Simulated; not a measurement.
# Te2Pd (Merenskyite): elastic constants

Aim: for Te2Pd (Merenskyite), compute the elastic constants.

The COD entry's cell or inner coordinates are ideal or old and differ from later refinements, so a difference from it is no clean test against experiment.

Computed with an electronic-structure code (DFT PBE+D3(BJ), scalar-relativistic, plane waves, PAW, unless a step's input says otherwise).

1 further run of the same task is left out (set aside as unsound or not needed).

**Experimental background.**

“Superconducting and structural properties of the type-I superconductor PdTe2 under high pressure”, 2021, arxiv:2108.05304 reports, for a powder of Te2Pd at 300 K: bulk modulus 62.9 ± 0.9 GPa.

“Heat capacity of type I superconductivity in the Dirac semimetal PdTe2”, 2021, arxiv:2102.08433 reports, for a bulk crystal of Te2Pd: debye temperature 202 K.

The results are compared with them further down.

## (1) Starting point

The structure is trigonal, space group P-3m1 (No. 164). The conventional cell has a = 4.062 Å, b = 4.062 Å, c = 5.053 Å, α = 90.00°, β = 90.00°, γ = 120.00°. Around Te (site symmetry 3m) lie 3 Pd at 2.72 Å. Pd (site symmetry -3m) has 6 Te at 2.72 Å as nearest neighbours.

Coordinates:

```
Te Pd
1.0
     4.06203    0.00000    0.00000
    -2.03101    3.51782    0.00000
     0.00000    0.00000    5.05255
Te Pd
2 1
Direct
  0.33333 0.66667 0.27234
  0.66667 0.33333 0.72766
  0.00000 0.00000 0.00000
```

It is the result of an earlier relaxation at this level (volume 24.07 Å³/atom; gap on the mesh: none (metal)).

## (2) Elastic constants, atoms relaxed

File input.yaml:

```yaml
crystal:
  lattice:
    - [4.0620277222, 0.0, 0.0]
    - [-2.0310138611, 3.5178191983, 0.0]
    - [0.0, 0.0, 5.05254903]
  atoms:
    - { symbol: Te, position: [0.3333333333, 0.6666666667, 0.2723444619] }
    - { symbol: Te, position: [0.6666666667, 0.3333333333, 0.7276555381] }
    - { symbol: Pd, position: [0.0, 0.0, 0.0] }
basis:
  ecutwfc: 240.0
kpoints:
  mp_grid: { grid: [12, 12, 8] }
hamiltonian:
  xc: pbe
  dispersion: d3bj
scf:
  occupations: { method: fermi_dirac, width: 0.15 }
output:
  forces: true
  stress: true
  eigenvalues: true
elastic:
  mode: relaxed_ion
  amplitude: 0.005
  stencil: two_point
```

On the command line:

```sh
dft run input.yaml --threads 1 --pin off --max-ram 2560MiB --backend cpu --events-out ev --progress --plain --runs-dir out
```

Standard output:

```text
Warning: basis.ecutwfc = 240 eV is below the records' recommended 420 eV, and the density's cutoff is lower with it unless basis.ecutrho_ratio is high enough to keep the records' density cutoff: compare with a run at a higher cutoff
Warning: RAYON_NUM_THREADS=1 ignored (pool sized by the plan → 1); use --threads N
band count auto-derived: 32 (N_el = 50.0; filled up to band 25; 30 by the electrons, moments and atoms)
Engine: dft, x86_64-unknown-linux-gnu
Pseudopotentials: kind: paw
Pseudopotential: Te, paw, valence charge 16, recommended cutoff 420 eV (normal), Te.paw
Pseudopotential: Pd, paw, valence charge 18, recommended cutoff 420 eV (normal), Pd.paw
Functional definition: PBE
  parameter kappa = 0.804
  parameter beta = 0.06672455060314922
  exchange = pbe_x(kappa = kappa, mu = beta*pi^2/3)
  correlation = pbe_c(beta = beta)
Crystal: 3 atoms, lattice volume = 72.198 Å³
Basis set: ecut = 240 eV, 601 PW (Γ), exchange–correlation on 48×48×54 points (8 copies of the dense FFT grid, shifted against one another)
Bands: 32, of which v1, the nominal top of the filled ones, is band 25 counted from 1 (24 counted from 0)
Symmetry: 12 space group operations
Space group: P-3m1 (ITA 164), of the structure as read, at distance tolerance 4.2e-5 Å
k-points: 131 of 1152
Non-local potential: Te, projectors of the file, l = 0: 2, l = 1: 2, l = 2: 2, l = 3: 2
Non-local potential: Pd, projectors of the file, l = 0: 2, l = 1: 2, l = 2: 2, l = 3: 1
PAW form: soft (Blöchl's): semilocal exchange-correlation on the pseudo side does not see the compensation charge
PAW one-centre angular grid: Te, 590 points (default); XC on 64 Gauss nodes
PAW one-centre angular grid: Pd, 590 points (default); XC on 64 Gauss nodes
Initial density: superposition of atomic densities (neutral atoms: chi_scale 0, normalization atom), corrected by the library's trained network
Initial wavefunctions: pseudopotential atomic-orbital guess
Functional: x = pbe(κ = 0.804, μ = 0.2195149727645171), c = pbe(β = 0.06672455060314922)
SCF iter   1: F=—  HF=-20930.098368 eV  |F-HF|=—  |Δ(HF+E_count)|=         —  Δρ=3.68e-2  dr2=5.45e-1  ethr=1.77e-3  ⟨swp⟩=6.0  Hψ=16955  notcnv=0  defer=8
preconditioner: auto → Kerker (q_TF=auto, 2.566 Å⁻¹)  [metal: Δε(μ)=0.004 eV  Ē_g=9.972 eV  σ=0.150 eV  W_gap=0.01  n_scr=22 (ndim 8)  ℏωp=20.5 eV  f_vac=0.008  D(μ)=1.43/eV (n_scr^D=8)]
SCF iter   2: F=—  HF=-20929.881406 eV  |F-HF|=—  |Δ(HF+E_count)|=   2.17e-1  Δρ=1.41e-2  dr2=5.33e-2  ethr=1.09e-3  ⟨swp⟩=3.0  Hψ=9328  notcnv=0  defer=91
SCF iter   3: F=—  HF=-20929.866768 eV  |F-HF|=—  |Δ(HF+E_count)|=   1.46e-2  Δρ=3.27e-3  dr2=3.88e-3  ethr=1.07e-4  ⟨swp⟩=2.0  Hψ=7361  notcnv=0  defer=91
SCF iter   4: F=—  HF=-20929.867236 eV  |F-HF|=—  |Δ(HF+E_count)|=   4.68e-4  Δρ=2.86e-4  dr2=8.29e-5  ethr=7.76e-6  ⟨swp⟩=2.1  Hψ=5018  notcnv=0  defer=91
SCF iter   5: F=—  HF=-20929.867178 eV  |F-HF|=—  |Δ(HF+E_count)|=   5.85e-5  Δρ=8.15e-5  dr2=1.23e-5  ethr=1.66e-7  ⟨swp⟩=2.1  Hψ=5598  notcnv=0  defer=91
SCF iter   6: F=—  HF=-20929.867179 eV  |F-HF|=—  |Δ(HF+E_count)|=   1.37e-6  Δρ=3.01e-5  dr2=2.14e-6  ethr=2.46e-8  ⟨swp⟩=2.0  Hψ=5273  notcnv=0  defer=91
SCF iter   7: F=—  HF=-20929.867179 eV  |F-HF|=—  |Δ(HF+E_count)|=   5.81e-7  Δρ=1.01e-5  dr2=1.54e-7  ethr=4.28e-9  ⟨swp⟩=2.0  Hψ=5266  notcnv=0  defer=92
SCF iter   8: F=—  HF=-20929.867179 eV  |F-HF|=—  |Δ(HF+E_count)|=   1.23e-8  Δρ=3.28e-6  dr2=1.82e-8  ethr=3.07e-10  ⟨swp⟩=3.0  Hψ=7607  notcnv=0  defer=92
SCF iter   9: F=—  HF=-20929.867179 eV  |F-HF|=—  |Δ(HF+E_count)|=  2.15e-10  Δρ=1.04e-6  dr2=1.43e-9  ethr=3.63e-11  ⟨swp⟩=2.0  Hψ=5405  notcnv=0  defer=92
SCF iter  10: F=—  HF=-20929.867179 eV  |F-HF|=—  |Δ(HF+E_count)|=  1.71e-10  Δρ=2.73e-7  dr2=7.46e-11  ethr=2.86e-12  ⟨swp⟩=2.1  Hψ=5387  notcnv=0  defer=92
SCF iter  11: F=—  HF=-20929.867179 eV  |F-HF|=—  |Δ(HF+E_count)|=  3.64e-11  Δρ=9.01e-8  dr2=7.49e-12  ethr=1.49e-13 (applied; sched 1.00e-12)  ⟨swp⟩=2.0  Hψ=5568  notcnv=0  defer=99
SCF iter  12: F=—  HF=-20929.867179 eV  |F-HF|=—  |Δ(HF+E_count)|=    0.00e0  Δρ=2.25e-8  dr2=4.51e-13  ethr=1.50e-14 (applied; sched 1.00e-12)  ⟨swp⟩=2.0  Hψ=5506  notcnv=0  defer=99
SCF iter  13: F=-20929.867179 eV  HF=-20929.867179 eV  |F-HF|=1.46e-11  |Δ(HF+E_count)|=    0.00e0  Δρ=7.18e-9  dr2=3.84e-14  ethr=1.00e-12  ⟨swp⟩=7.2  Hψ=15589  notcnv=0
SCF 1 converged in 13 iterations: F = -20929.867179 eV  dr2 = 3.84e-14
relax step   1: F+E_penalty+E_count = -20929.86717857 eV  Δ(F+E_penalty+E_count) = +0.000e0 eV  max|allowed force component| = 7.470e-5 eV/Å  Δτ_max = 0.0000 Å  (13 SCF iters, accepted)
[... from here on, the SCF cycles and remarks between the steps are left out ...]
relax step   2: F+E_penalty+E_count = -20929.86717857 eV  Δ(F+E_penalty+E_count) = +1.310e-9 eV  max|allowed force component| = 1.237e-4 eV/Å  Δτ_max = 0.0000 Å  (10 SCF iters, rejected (line search))
relax step   3: F+E_penalty+E_count = -20929.86717857 eV  Δ(F+E_penalty+E_count) = -7.349e-10 eV  max|allowed force component| = 8.316e-9 eV/Å  Δτ_max = 0.0000 Å  (10 SCF iters, accepted)
relax step   1: F+E_penalty+E_count = -20929.87046664 eV  Δ(F+E_penalty+E_count) = +0.000e0 eV  max|allowed force component| = 1.736e-2 eV/Å  Δτ_max = 0.0000 Å  (13 SCF iters, accepted)
relax step   2: F+E_penalty+E_count = -20929.87050720 eV  Δ(F+E_penalty+E_count) = -4.056e-5 eV  max|allowed force component| = 1.692e-3 eV/Å  Δτ_max = 0.0023 Å  (10 SCF iters, accepted)
relax step   3: F+E_penalty+E_count = -20929.87050777 eV  Δ(F+E_penalty+E_count) = -5.658e-7 eV  max|allowed force component| = 1.465e-3 eV/Å  Δτ_max = 0.0002 Å  (11 SCF iters, accepted)
relax step   4: F+E_penalty+E_count = -20929.87050943 eV  Δ(F+E_penalty+E_count) = -1.659e-6 eV  max|allowed force component| = 9.281e-5 eV/Å  Δτ_max = 0.0011 Å  (7 SCF iters, accepted)
relax step   5: F+E_penalty+E_count = -20929.87050943 eV  Δ(F+E_penalty+E_count) = -6.716e-9 eV  max|allowed force component| = 1.541e-6 eV/Å  Δτ_max = 0.0001 Å  (10 SCF iters, accepted)
relax step   1: F+E_penalty+E_count = -20929.86937439 eV  Δ(F+E_penalty+E_count) = +0.000e0 eV  max|allowed force component| = 1.574e-2 eV/Å  Δτ_max = 0.0000 Å  (13 SCF iters, accepted)
relax step   2: F+E_penalty+E_count = -20929.86941271 eV  Δ(F+E_penalty+E_count) = -3.832e-5 eV  max|allowed force component| = 7.529e-4 eV/Å  Δτ_max = 0.0026 Å  (10 SCF iters, accepted)
relax step   3: F+E_penalty+E_count = -20929.86941289 eV  Δ(F+E_penalty+E_count) = -1.809e-7 eV  max|allowed force component| = 1.029e-5 eV/Å  Δτ_max = 0.0003 Å  (12 SCF iters, accepted)
relax step   1: F+E_penalty+E_count = -20929.87022542 eV  Δ(F+E_penalty+E_count) = +0.000e0 eV  max|allowed force component| = 7.524e-3 eV/Å  Δτ_max = 0.0000 Å  (13 SCF iters, accepted)
relax step   2: F+E_penalty+E_count = -20929.87023282 eV  Δ(F+E_penalty+E_count) = -7.397e-6 eV  max|allowed force component| = 1.566e-4 eV/Å  Δτ_max = 0.0010 Å  (9 SCF iters, accepted)
relax step   3: F+E_penalty+E_count = -20929.87023282 eV  Δ(F+E_penalty+E_count) = -3.212e-9 eV  max|allowed force component| = 1.359e-7 eV/Å  Δτ_max = 0.0000 Å  (10 SCF iters, accepted)
relax step   1: F+E_penalty+E_count = -20929.86377182 eV  Δ(F+E_penalty+E_count) = +0.000e0 eV  max|allowed force component| = 8.976e-3 eV/Å  Δτ_max = 0.0000 Å  (13 SCF iters, accepted)
relax step   2: F+E_penalty+E_count = -20929.86378271 eV  Δ(F+E_penalty+E_count) = -1.089e-5 eV  max|allowed force component| = 2.901e-4 eV/Å  Δτ_max = 0.0012 Å  (9 SCF iters, accepted)
relax step   3: F+E_penalty+E_count = -20929.86378272 eV  Δ(F+E_penalty+E_count) = -1.138e-8 eV  max|allowed force component| = 2.238e-7 eV/Å  Δτ_max = 0.0000 Å  (11 SCF iters, accepted)
relax step   1: F+E_penalty+E_count = -20929.87228940 eV  Δ(F+E_penalty+E_count) = +0.000e0 eV  max|allowed force component| = 4.860e-3 eV/Å  Δτ_max = 0.0000 Å  (11 SCF iters, accepted)
relax step   2: F+E_penalty+E_count = -20929.87229386 eV  Δ(F+E_penalty+E_count) = -4.454e-6 eV  max|allowed force component| = 4.168e-3 eV/Å  Δτ_max = 0.0005 Å  (7 SCF iters, accepted)
relax step   3: F+E_penalty+E_count = -20929.87230638 eV  Δ(F+E_penalty+E_count) = -1.252e-5 eV  max|allowed force component| = 1.109e-4 eV/Å  Δτ_max = 0.0030 Å  (8 SCF iters, accepted)
relax step   4: F+E_penalty+E_count = -20929.87230638 eV  Δ(F+E_penalty+E_count) = -3.805e-9 eV  max|allowed force component| = 1.215e-6 eV/Å  Δτ_max = 0.0000 Å  (10 SCF iters, accepted)
relax step   1: F+E_penalty+E_count = -20929.87224443 eV  Δ(F+E_penalty+E_count) = +0.000e0 eV  max|allowed force component| = 4.125e-3 eV/Å  Δτ_max = 0.0000 Å  (11 SCF iters, accepted)
relax step   2: F+E_penalty+E_count = -20929.87225829 eV  Δ(F+E_penalty+E_count) = -1.386e-5 eV  max|allowed force component| = 4.384e-4 eV/Å  Δτ_max = 0.0030 Å  (8 SCF iters, accepted)
relax step   3: F+E_penalty+E_count = -20929.87225846 eV  Δ(F+E_penalty+E_count) = -1.657e-7 eV  max|allowed force component| = 1.152e-5 eV/Å  Δτ_max = 0.0004 Å  (11 SCF iters, accepted)
iter 1 solved again at ethr=1.00e-12 eV; its pass at ethr=3.10e-3 eV (dr2=3.20e-11 eV) is discarded
SCF iter   1: F=—  HF=-20929.872321 eV  |F-HF|=—  |Δ(HF+E_count)|=         —  Δρ=3.09e-7  dr2=3.45e-11  ethr=1.00e-12  ⟨swp⟩=2.6  Hψ=45582  notcnv=0
SCF iter   2: F=—  HF=-20929.872258 eV  |F-HF|=—  |Δ(HF+E_count)|=   6.25e-5  Δρ=1.31e-7  dr2=6.70e-12  ethr=6.89e-14 (applied; sched 1.00e-12)  ⟨swp⟩=3.0  Hψ=22314  notcnv=0
SCF iter   3: F=—  HF=-20929.872258 eV  |F-HF|=—  |Δ(HF+E_count)|=  7.28e-12  Δρ=9.03e-8  dr2=3.06e-12  ethr=1.34e-14 (applied; sched 1.00e-12)  ⟨swp⟩=1.0  Hψ=10240  notcnv=0
SCF iter   4: F=—  HF=-20929.872258 eV  |F-HF|=—  |Δ(HF+E_count)|=  7.28e-12  Δρ=5.13e-8  dr2=9.40e-13  ethr=6.12e-15 (applied; sched 1.00e-12)  ⟨swp⟩=1.9  Hψ=12410  notcnv=0
SCF iter   5: F=—  HF=-20929.872258 eV  |F-HF|=—  |Δ(HF+E_count)|=    0.00e0  Δρ=3.99e-8  dr2=5.73e-13  ethr=1.88e-15 (applied; sched 1.00e-12)  ⟨swp⟩=1.0  Hψ=10240  notcnv=0
SCF iter   6: F=—  HF=-20929.872258 eV  |F-HF|=—  |Δ(HF+E_count)|=  7.28e-12  Δρ=2.97e-8  dr2=3.19e-13  ethr=1.15e-15 (applied; sched 1.00e-12)  ⟨swp⟩=1.0  Hψ=10240  notcnv=0
SCF iter   7: F=—  HF=-20929.872258 eV  |F-HF|=—  |Δ(HF+E_count)|=    0.00e0  Δρ=2.64e-8  dr2=2.52e-13  ethr=6.38e-16 (applied; sched 1.00e-12)  ⟨swp⟩=1.0  Hψ=10240  notcnv=0
iter 8 did not close the SCF: its close was put off for the readings that it lacked (scf_convergence_deferred on its scf_iter line)
SCF iter   8: F=-20929.872258 eV  HF=-20929.872258 eV  |F-HF|=3.64e-12  |Δ(HF+E_count)|=  1.46e-11  Δρ=1.52e-8  dr2=8.37e-14  ethr=5.04e-16 (applied; sched 1.00e-12)  ⟨swp⟩=1.8  Hψ=11056  notcnv=0
iter 9 did not close the SCF: its close was put off for the readings that it lacked (scf_convergence_deferred on its scf_iter line)
SCF iter   9: F=-20929.872258 eV  HF=-20929.872258 eV  |F-HF|=3.64e-12  |Δ(HF+E_count)|=  7.28e-12  Δρ=7.27e-9  dr2=1.89e-14  ethr=2.00e-16 (applied; sched 1.00e-12)  ⟨swp⟩=2.3  Hψ=12497  notcnv=0
iter 10 did not close the SCF: its close was put off for the readings that it lacked (scf_convergence_deferred on its scf_iter line)
SCF iter  10: F=-20929.872258 eV  HF=-20929.872258 eV  |F-HF|=0.00e0  |Δ(HF+E_count)|=    0.00e0  Δρ=3.15e-10  dr2=5.26e-17  ethr=2.00e-16 (applied; sched 1.00e-12)  ⟨swp⟩=1.9  Hψ=11377  notcnv=0
iter 11 did not close the SCF: its close was put off for the readings that it lacked (scf_convergence_deferred on its scf_iter line)
SCF iter  11: F=-20929.872258 eV  HF=-20929.872258 eV  |F-HF|=1.46e-11  |Δ(HF+E_count)|=  7.28e-12  Δρ=1.89e-10  dr2=2.66e-17  ethr=2.00e-16 (applied; sched 1.00e-12)  ⟨swp⟩=1.0  Hψ=10240  notcnv=0
SCF iter  12: F=-20929.872258 eV  HF=-20929.872258 eV  |F-HF|=7.28e-12  |Δ(HF+E_count)|=  1.82e-11  Δρ=4.14e-11  dr2=2.43e-18  ethr=1.00e-12  ⟨swp⟩=1.0  Hψ=21760  notcnv=0
SCF 31 converged in 12 iterations: F = -20929.872258 eV  dr2 = 2.43e-18
SCF converged after 13 iterations
Free energy (F): -20929.867179 eV
Harris-Foulkes:  -20929.867179 eV  (|F-HF|=0.00e0)
Internal energy: -20929.757706 eV  (E = F + TS)
E sigma→0 (E₀):  -20929.812442 eV
Entropy (-TS):   -0.109473 eV (-36.491 meV/atom)
Fermi energy:    13.006937 eV
--- Per-component energies (eV) ---
  E_band       = -690.951291
  E_kinetic    = 907.061014
  E_local      = -4620.708879  (includes V_loc(G=0)·N_el)
  E_nonlocal   = -423.121331
  E_hartree    = 2484.590842
  E_xc         = -424.332978
  E_vxc        = -428.950152  (∫ρ·V_xc dr)
  E_paw        = -13070.795683  (= ΣΔE_a)
  E_vpaw       = -1094.407010  (= ΣTr[D̂ρ^β])
  E_aug_tail   = -0.006618  (compensation charges beyond the density's cutoff)
  E_ewald      = -5780.824805
  E_disp       = -1.619269  (pairwise vdW)
  E_smearing   = -0.109473  (= −TS)
  E_closure    = 0.000000  (closes the sum)
  Σ components = -20929.867179   (vs F -20929.867179, Δ=0.00e0)
--- Forces (eV/Å), atoms counted from 1 ---
  atom   1  Te     0.00000000     0.00000000    -0.00000001
  atom   2  Te     0.00000000    -0.00000000     0.00000001
  atom   3  Pd     0.00000000    -0.00000000     0.00000000
  max |Σ_I F_I| component: 5.78e-19 eV/Å
--- Stress (GPa, compression-positive) ---
        0.009712      -0.000000      -0.000000
        0.000000       0.009712       0.000000
       -0.000000       0.000000       0.007090
  P = ⅓ Tr σ = 0.0088 GPa (0.088 kbar)
--- Band table (eV; the first three rows and the last of 131) ---
  k-point 0: bands = ["-72.7694", "-38.2660", "-38.2660", "-38.1919", "-24.8229", "-24.8142", "-24.7898", "-24.7898", "-24.7702", "-24.7702", "-24.7594", "-24.7594", "-24.7362", "-24.7362", "-0.5465", "2.9299", "7.0237", "8.1610", "8.1610", "9.7909", "9.7909", "10.7200", "13.0161", "13.0161", "13.5128", "13.5128", "14.8860", "16.2181", "18.1533", "19.6331", "19.6331", "22.5650"]
[... 3 lines left out ...]
--- Elastic constants: 3 strain directions × 2 members + reference (group order 12) ---
  dense FFT box of the reference and of every strained cell: 24×24×27
  strains applied: 11, 33, 23; error gains: componentwise 1.00 (the most a stress slope's error grows in a printed constant), spectral 1.41 (1 for all six strains in a standard setting)
  pairwise dispersion correction: d3bj (s6 = 1.0, s8 = 0.7875, a1 = 0.4289, a2_bohr = 4.4407), with the weights of each atom's references fixed at the reference crystal's, and the forces and stress that the weights' published response gives there kept as a pressure on the atom's counted neighbours (hamiltonian.dispersion)
  reference relaxed by the batch: 3 steps; max|allowed force component| 7.47e-5 eV/Å at the deck's positions, 8.32e-9 at the last accepted step, 7.41e-9 by the solve of record
  largest displacement 1.0e-5 Å; the constants are those of the deck's cell at these positions:
  atoms:
    - { symbol: Te, position: [0.3333333333333333, 0.6666666666666666, 0.27234248827752383] }
    - { symbol: Te, position: [0.6666666666666665, 0.3333333333333333, 0.7276575117224763] }
    - { symbol: Pd, position: [2.970260290529599e-39, 5.940520581059198e-39, 0.0] }
  C = ∂σ_k/∂η_j (tension-positive GPa; Voigt order 11 22 33 23 13 12):
       126.503     49.623     45.299    -22.454     -0.000      0.000
        49.623    126.503     45.299     22.454      0.000     -0.000
        47.715     47.715     70.071     -0.000      0.000      0.000
       -22.956     22.956      0.000     40.375      0.000      0.000
         0.000      0.000      0.000     -0.000     40.375    -22.956
         0.000      0.000      0.000      0.000    -22.454     38.440
  reference stress σ⁰ (GPa):     -0.010     -0.010     -0.007     -0.000      0.000      0.000
  C* (energy form; C + prestress term) asymmetry max|C*_kj − C*_jk| = 2.419e0 GPa — a small one proves nothing (zero by symmetry where the batch's group is 432, −43m or m−3m); a large one is finite-difference/SCF noise where every solve meets its electron count
  moduli (Voigt/Reuss/Hill, GPa): K = 67.59/61.54/64.57   G = 35.87/24.67/30.27   E = 78.53   ν = 0.297
  mechanically stable: yes (min eigenvalue of sym C = 16.68 GPa)
  strain η (Voigt 11):  stress-route row diagonal C_11 = 126.50 GPa, energy-path curvature d²(F+E_count+ΔE)/dδ²/Ω₀ = 181.92 GPa
         δ    σ_11 (GPa)             F (eV)   n_scf  n_hpsi   n_pw
    -5.000e-3      -0.6089      -20929.8705094      12  192208    619   relax 5 steps, max|allowed force component| 1.54e-6 eV/Å
     5.000e-3       0.6561      -20929.8694129      12  191728    623   relax 3 steps, max|allowed force component| 1.03e-5 eV/Å
  strain η (Voigt 33):  stress-route row diagonal C_33 = 70.07 GPa, energy-path curvature d²(F+E_count+ΔE)/dδ²/Ω₀ = 75.23 GPa
         δ    σ_33 (GPa)             F (eV)   n_scf  n_hpsi   n_pw
    -5.000e-3      -0.3373      -20929.8702328      12   78360    616   relax 3 steps, max|allowed force component| 1.36e-7 eV/Å
     5.000e-3       0.3635      -20929.8637827      13   81968    624   relax 3 steps, max|allowed force component| 2.24e-7 eV/Å
  strain η (Voigt 23):  stress-route row diagonal C_44 = 40.38 GPa, energy-path curvature d²(F+E_count+ΔE)/dδ²/Ω₀ = 99.85 GPa
         δ    σ_23 (GPa)             F (eV)   n_scf  n_hpsi   n_pw
    -5.000e-3      -0.2026      -20929.8723064      12  193298    620   relax 4 steps, max|allowed force component| 1.22e-6 eV/Å
     5.000e-3       0.2011      -20929.8722585      12  192988    620   relax 3 steps, max|allowed force component| 1.15e-5 eV/Å
```

It took 3.2 min on 1 thread of Intel Xeon 6975P-C (Granite Rapids), shared host; peak memory 0.62 GiB.

Derived from the tensor and the density, 8.317 g/cm³, with v_l = √((B+4G/3)/ρ), v_t = √(G/ρ), v_m = [(2/v_t³+1/v_l³)/3]^(−1/3) and Θ = (ħ/k_B)·v_m·(6π²n/V)^(1/3):

| quantity | value |
| --- | --- |
| bulk modulus B | 64.6 GPa |
| shear modulus G | 30.3 GPa |
| B/G | 2.13 |
| universal anisotropy index | 2.37 |
| sound speeds v_l, v_t | 3552, 1908 m/s |
| Debye temperature Θ | 220 K |

Young's modulus by Cartesian direction:

```tsv
direction	E (GPa)
(1, 0, 0)	71
(0, 1, 0)	71
(0, 0, 1)	46
(1, 1, 0)	71
(1, 0, 1)	65
(0, 1, 1)	101
(1, 1, 1)	52
```

## (3) Outcome

| quantity | value |
| --- | --- |
| C11, C12, C44 (relaxed-ion) | 126, 50, 40 GPa |
| C33, C13, C66 (relaxed-ion) | 70, 45, 38 GPa |
| B, G, E (Hill) (relaxed-ion) | 65, 30, 79 GPa |
| Poisson ratio (relaxed-ion) | 0.30 |
| Debye temperature | 220 K |

In words: The tensor is positive definite (least eigenvalue 17 GPa), so the crystal resists every homogeneous strain. By Pugh's rule of thumb B/G = 2.13 (over 1.75) points to a ductile solid; Young's modulus ranges from about 46 to 144 GPa with direction. Against the measured bulk modulus of Te2Pd, 62.9 GPa (300 K; powder; “Superconducting and structural properties of the type-I superconductor PdTe2 under high pressure”, 2021, arxiv:2108.05304), the calculated 65 GPa is off by +2.7 %. The run is for a static lattice at zero temperature. Against the measured Debye temperature of Te2Pd, 202 K (“Heat capacity of type I superconductivity in the Dirac semimetal PdTe2”, 2021, arxiv:2102.08433), the calculated 220 K is off by +8.7 %. 2 values of this kind are on record (202 to 207 K); this one was drawn at random. The runs treat Te without spin-orbit coupling. In some runs cutoff or mesh lie under the advised values, so their numbers carry a basis error.
